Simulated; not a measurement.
A plane-wave DFT run (scalar-relativistic PAW potentials unless the input names others): input and command.

```yaml
crystal:
  lattice:
    - [-1.9624681676, 1.9624681676, 2.7753455277]
    - [1.9624681676, -1.9624681676, 2.7753455277]
    - [1.9624681676, 1.9624681676, -2.7753455277]
  atoms:
    - { symbol: Al, position: [0.75, 0.25, 0.5] }
    - { symbol: Al, position: [0.25, 0.75, 0.5] }
    - { symbol: Cu, position: [0.5, 0.5, 0.0] }
basis:
  ecutwfc: "40 Ry/bohr"
kpoints:
  mp_grid: { grid: [14, 14, 14] }
hamiltonian:
  xc: pbesol
scf:
  occupations: { method: gaussian, width: 0.1 }
  max_iter: 60
output:
  forces: true
  eigenvalues: true
  stress: true
```

```bash
dft run input.yaml --threads 1 --pin off --max-ram 2560MiB --backend cpu --events-out ev --progress --plain --runs-dir out
```

Problem. What is wrong with this input?

Solution. The program refuses it, because of a cutoff in the wrong unit (basis.ecutwfc: 420 → "40 Ry/bohr"). With the sound run's settings it is accepted.

Abridged log:
```
Error: YAML parse error: error: line 11 column 12: unknown unit factor `Ry/bohr`
  --> <input>:11:12
   |
 9 |     - { symbol: Cu, position: [0.5, 0.5, 0.0] }
10 | basis:
11 |   ecutwfc: "40 Ry/bohr"
   |            ^ unknown unit factor `Ry/bohr`
12 | kpoints:
13 |   mp_grid: { grid: [14, 14, 14] }
   |
```